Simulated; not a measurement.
# BaO: further runs on the relaxed cell, part 4 of 4

This session takes BaO and sets out to fit an equation of state and compute the optical spectrum.

DFT PBE, scalar-relativistic, plane waves, PAW. Earlier steps stand in the parts before.

## 10. Dielectric function, independent particles

Contents of input.yaml:

```yaml
crystal:
  lattice:
    - [3.8129254928, 0.0, 0.0]
    - [-1.9064627464, 3.3020903395, 0.0]
    - [0.0, 0.0, 6.643353304]
  atoms:
    - { symbol: Ba, position: [0.3333333333, 0.6666666667, 0.25] }
    - { symbol: Ba, position: [0.6666666667, 0.3333333333, 0.75] }
    - { symbol: O, position: [0.0, 0.0, 0.5] }
    - { symbol: O, position: [0.0, 0.0, 0.0] }
basis:
  ecutwfc: 420
kpoints:
  mp_grid: { grid: [9, 9, 4] }
hamiltonian:
  xc: pbe
scf:
  occupations: { method: gaussian, width: 0.02 }
  n_extra_bands: 16
output:
  forces: false
  stress: false
  eigenvalues: true
  optics: { e_range: [0, 14], sigma: 0.1, nscf_kmesh: { grid: [14, 14, 6] } }
checkpoint:
  read: start.run
  write: ck
  compress: false
  write_wavefunctions: false
  write_every: 100000
```

Command:

```console
> dft run input.yaml --threads 1 --pin off --max-ram 2560MiB --backend cpu --events-out ev --progress --plain --runs-dir out
```

Log:

```text
Warning: checkpoint.read: basis.xc_grid differs: saved 2, current 1 (points along each axis for each point of the dense box; where the key is left out runs that use forces, runs that use the stress, dielectric runs by a finite field, finite-displacement phonons, runs of phonons.displacement_patterns under a GGA or a meta-GGA, phonons by method: dfpt, dielectric runs by the response, runs on support functions, runs on PAW files under a meta-GGA or a hybrid on one, runs at kind: all_electron or under a hybrid on a GGA, runs under a text's formulas of a gradient, and runs on PAW files that evaluate rPW86 or Becke's exchange or LYP's correlation can take a finer level, which can go by the root key accuracy; a number is taken as typed: the saved number, typed, holds this deck to the state's level, where the deck is accepted there); the SCF iterates at this deck's level from the saved density; a trajectory continued from that state goes on on another energy surface; basis.xc_grid: 2, typed and accepted, keeps it on the saved one
Warning: RAYON_NUM_THREADS=1 ignored (pool sized by the plan → 1); use --threads N
scf.n_extra_bands = 16 over 16 filled bands (N_el = 32.0): the run solves 32 bands
Engine: dft, aarch64-unknown-linux-gnu
Pseudopotentials: kind: paw
Pseudopotential: Ba, paw, valence charge 10, recommended cutoff 420 eV (normal), Ba.paw
Pseudopotential: O, paw, valence charge 6, recommended cutoff 420 eV (normal), O.paw
Functional definition: PBE
  parameter kappa = 0.804
  parameter beta = 0.06672455060314922
  exchange = pbe_x(kappa = kappa, mu = beta*pi^2/3)
  correlation = pbe_c(beta = beta)
Crystal: 4 atoms, lattice volume = 83.644 Å³
Basis set: ecut = 420 eV, 1631 PW (Γ)
Bands: 32, of which v1, the nominal top of the filled ones, is band 16 counted from 1 (15 counted from 0)
Symmetry: 24 space group operations
Space group: P63/mmc (ITA 194), of the structure as read, at distance tolerance 4.4e-5 Å
k-points: 36 of 324
Non-local potential: Ba, projectors of the file, l = 0: 3, l = 1: 2, l = 2: 2, l = 3: 2
Non-local potential: O, projectors of the file, l = 0: 2, l = 1: 2, l = 2: 1
PAW form: soft (Blöchl's): semilocal exchange-correlation on the pseudo side does not see the compensation charge
PAW one-centre angular grid: Ba, 194 points (default); XC on 64 Gauss nodes
PAW one-centre angular grid: O, 110 points (default); XC on 64 Gauss nodes
Initial density: read from a saved state, or passed on in memory by an earlier SCF of this step, an earlier step, the calling program or the single point that the run made first
Initial wavefunctions: pseudopotential atomic-orbital guess
Functional: x = pbe(κ = 0.804, μ = 0.2195149727645171), c = pbe(β = 0.06672455060314922)
iter 1 solved again at ethr=3.57e-6 eV; its pass at ethr=3.10e-3 eV (dr2=1.14e-3 eV) is discarded
SCF iter   1: F=—  HF=-13039.002727 eV  |F-HF|=—  |Δ(HF+E_count)|=         —  Δρ=2.76e-6  dr2=8.80e-9  ethr=3.57e-6  ⟨swp⟩=7.6  Hψ=10079  notcnv=0  defer=14
eigensolver tolerance schedule: the retry pair's looser diagonalisation over-reported the residual by 129960.52 of it (diagonalisation noise at an unbounded share of the residual, at the tolerance the schedule requests for it); recorded, not acted on — ethr = c·dr2/N_el stays at c = 1.0e-1
preconditioner: auto → Resta (q_TF=auto, 2.325 Å⁻¹)  ε∞=3.1  [insulator: Δε(μ)=2.557 eV  Ē_g=14.994 eV  σ=0.020 eV  W_gap=1.00  n_scr=22 (ndim 8)  ℏωp=21.5 eV  f_vac=0.000  D(μ)=0.00/eV (n_scr^D=0)  ε∞_Penn≈3.1]
SCF iter   2: F=—  HF=-13039.002726 eV  |F-HF|=—  |Δ(HF+E_count)|=   1.11e-6  Δρ=1.22e-6  dr2=1.22e-9  ethr=2.75e-11  ⟨swp⟩=3.5  Hψ=2402  notcnv=0  defer=13
SCF iter   3: F=—  HF=-13039.002726 eV  |F-HF|=—  |Δ(HF+E_count)|=  9.75e-10  Δρ=6.98e-7  dr2=5.03e-10  ethr=3.82e-12  ⟨swp⟩=1.9  Hψ=1376  notcnv=0  defer=13
SCF iter   4: F=—  HF=-13039.002726 eV  |F-HF|=—  |Δ(HF+E_count)|=  7.15e-10  Δρ=2.46e-7  dr2=4.74e-11  ethr=1.57e-12  ⟨swp⟩=2.1  Hψ=1596  notcnv=0  defer=13
iter 5 did not close the SCF: its close was put off for the readings that it lacked (scf_convergence_deferred on its scf_iter line)
SCF iter   5: F=-13039.002726 eV  HF=-13039.002726 eV  |F-HF|=7.28e-12  |Δ(HF+E_count)|=  5.46e-12  Δρ=1.09e-7  dr2=9.56e-12  ethr=1.00e-12  ⟨swp⟩=1.0  Hψ=1063  notcnv=0  defer=13
iter 6 did not close the SCF: its close was put off for the readings that it lacked (scf_convergence_deferred on its scf_iter line)
SCF iter   6: F=-13039.002726 eV  HF=-13039.002726 eV  |F-HF|=0.00e0  |Δ(HF+E_count)|=    0.00e0  Δρ=7.36e-9  dr2=4.12e-14  ethr=1.00e-12  ⟨swp⟩=1.0  Hψ=1063  notcnv=0  defer=13
iter 7 did not close the SCF: its close was put off for the readings that it lacked (scf_convergence_deferred on its scf_iter line)
SCF iter   7: F=-13039.002726 eV  HF=-13039.002726 eV  |F-HF|=3.64e-12  |Δ(HF+E_count)|=    0.00e0  Δρ=3.77e-9  dr2=1.28e-14  ethr=1.00e-12  ⟨swp⟩=1.0  Hψ=1063  notcnv=0  defer=13
iter 8 did not close the SCF: its close was put off for the readings that it lacked (scf_convergence_deferred on its scf_iter line)
SCF iter   8: F=-13039.002726 eV  HF=-13039.002726 eV  |F-HF|=3.64e-12  |Δ(HF+E_count)|=  3.64e-12  Δρ=2.52e-9  dr2=5.86e-15  ethr=1.00e-12  ⟨swp⟩=1.0  Hψ=1063  notcnv=0  defer=13
SCF iter   9: F=-13039.002726 eV  HF=-13039.002726 eV  |F-HF|=1.82e-12  |Δ(HF+E_count)|=  1.82e-12  Δρ=1.08e-9  dr2=1.06e-15  ethr=1.00e-12  ⟨swp⟩=6.4  Hψ=4501  notcnv=0
SCF 1 converged in 9 iterations: F = -13039.002726 eV  dr2 = 1.06e-15
NSCF: frozen V_eff on 96 k-points
Optics k sum: 0 of 96 k-points
[...]
NSCF: frozen V_eff on 1 k-points
NSCF: frozen V_eff on 1 k-points
SCF converged after 9 iterations
Free energy (F): -13039.002726 eV
Harris-Foulkes:  -13039.002726 eV  (|F-HF|=1.82e-12)
Internal energy: -13039.002726 eV  (E = F + TS)
E sigma→0 (E₀):  -13039.002726 eV
Fermi energy:    10.079721 eV
--- Per-component energies (eV) ---
  E_band       = -23.214832
  E_kinetic    = 689.600416
  E_local      = -1115.990660  (includes V_loc(G=0)·N_el)
  E_nonlocal   = 210.131846
  E_hartree    = 399.904966
  E_xc         = -487.922570
  E_vxc        = -465.091822  (∫ρ·V_xc dr)
  E_paw        = -10766.819235  (= ΣΔE_a)
  E_vpaw       = -141.679323  (= ΣTr[D̂ρ^β])
  E_aug_tail   = 0.004778  (compensation charges beyond the density's cutoff)
  E_ewald      = -1967.912268
  E_smearing   = -0.000000  (= −TS)
  E_closure    = 0.000000  (closes the sum)
  Σ components = -13039.002726   (vs F -13039.002726, Δ=0.00e0)
--- Band table (eV; the first three rows and the last of 36) ---
  k-point 0: bands = ["-17.0713", "-16.8478", "-6.9820", "-6.2529", "-1.6109", "-1.5877", "-1.5877", "-1.5397", "-1.5069", "-1.5069", "6.7384", "7.8554", "7.8554", "7.9306", "7.9306", "8.8013", "12.0038", "12.6328", "13.0166", "14.0431", "14.0431", "15.1703", "15.1703", "15.9590", "15.9590", "17.7210", "17.9008", "18.0383", "18.5102", "18.6514", "18.6514", "18.8190"]
  k-point 1: bands = ["-17.0399", "-16.8819", "-6.8750", "-6.3592", "-1.6103", "-1.5757", "-1.5757", "-1.5591", "-1.5185", "-1.5185", "6.9677", "7.8524", "7.8524", "7.9055", "7.9055", "8.3756", "12.4496", "12.7225", "13.2803", "14.2831", "14.2831", "15.3883", "15.3883", "15.7796", "15.7796", "16.3542", "17.4943", "17.7775", "17.7775", "18.4089", "18.5184", "18.9463"]
  k-point 2: bands = ["-16.9622", "-16.9622", "-6.6167", "-6.6167", "-1.5940", "-1.5940", "-1.5470", "-1.5470", "-1.5470", "-1.5470", "7.5890", "7.5890", "7.8647", "7.8647", "7.8647", "7.8647", "12.8386", "12.8386", "14.3988", "14.3988", "14.8834", "14.8834", "14.8834", "14.8834", "16.5617", "16.5617", "16.5617", "16.5617", "17.7950", "17.7950", "18.9570", "18.9570"]
  k-point 35: bands = ["-16.7190", "-16.7190", "-6.6821", "-6.6821", "-2.8230", "-2.8230", "-1.9767", "-1.9767", "-1.7870", "-1.7870", "6.9900", "6.9900", "7.9764", "7.9764", "8.7335", "8.7335", "13.4700", "13.4700", "14.1820", "14.1820", "16.2629", "16.2629", "16.6016", "16.6016", "17.4385", "17.4385", "18.6397", "18.6397", "18.6459", "18.6459", "19.2104", "19.2104"]
```

Wall time 2 min (1 thread of Arm Neoverse V2, shared host); peak memory 1.1 GiB.

start.run is the saved state of the run that this one goes on from.

This is the independent-particle response: no local fields and no excitons. The solved bands cover transitions up to 9.6 eV in what follows. Bands above them add 0.37 to ε₁ at zero energy, put in as a constant. From optics.tsv, light polarised along z:

| E (eV) | n | κ | reflectivity | α (10⁵ cm⁻¹) |
| --- | --- | --- | --- | --- |
| 0.4 | 2.19 | 0.00 | 0.14 | 0.00 |
| 0.8 | 2.21 | 0.00 | 0.14 | 0.00 |
| 1.2 | 2.23 | 0.00 | 0.14 | 0.00 |
| 1.6 | 2.27 | 0.00 | 0.15 | 0.00 |
| 2.0 | 2.32 | 0.00 | 0.16 | 0.00 |
| 2.4 | 2.45 | 0.00 | 0.18 | 0.00 |
| 2.8 | 2.59 | 0.25 | 0.20 | 0.70 |
| 3.2 | 2.51 | 0.44 | 0.20 | 1.43 |
| 3.6 | 2.47 | 0.42 | 0.19 | 1.52 |
| 4.0 | 2.28 | 0.58 | 0.18 | 2.34 |
| 4.4 | 2.25 | 0.51 | 0.17 | 2.28 |
| 4.8 | 2.27 | 0.55 | 0.17 | 2.67 |
| 5.2 | 2.40 | 0.34 | 0.18 | 1.79 |
| 5.6 | 2.47 | 0.67 | 0.21 | 3.80 |
| 6.0 | 2.46 | 0.74 | 0.21 | 4.50 |
| 6.4 | 2.43 | 1.20 | 0.26 | 7.82 |
| 6.8 | 2.20 | 1.56 | 0.31 | 10.74 |
| 7.2 | 1.94 | 1.20 | 0.23 | 8.73 |
| 7.6 | 1.76 | 1.30 | 0.24 | 10.04 |
| 8.0 | 1.72 | 1.38 | 0.26 | 11.20 |
| 8.4 | 1.60 | 1.31 | 0.24 | 11.13 |
| 8.8 | 1.52 | 1.50 | 0.29 | 13.36 |
| 9.2 | 1.10 | 1.14 | 0.23 | 10.60 |
| 9.6 | 1.37 | 1.01 | 0.17 | 9.82 |

## 11. Outcome

What follows sums up all 4 parts.

```
                     quantity          value
equilibrium volume of the fit  20.91 Å³/atom
                 bulk modulus         67 GPa
      its pressure derivative            4.4
       highest peak of ε₂ (z)  6.8 at 6.8 eV
   reflectivity at 2.2 eV (z)           0.17
        ε₁ at zero energy (z)           4.80
        α passes 10⁴ cm⁻¹ (z)      at 2.6 eV
```

In words: The fit puts the minimum at 20.91 Å³/atom with B = 67 GPa and B' = 4.4. The gap on the mesh goes from 2.49 eV at the smallest volume to 2.48 eV at the largest, through a peak of 2.58 eV between. Absorption along z passes 10⁴ cm⁻¹ at 2.6 eV, beside a least direct gap of 2.61 eV on the SCF mesh. The energies are Kohn-Sham differences, with no quasiparticle shift and no excitons. With a semilocal gap the spectrum usually lies too low in energy, while excitons would move weight downwards.
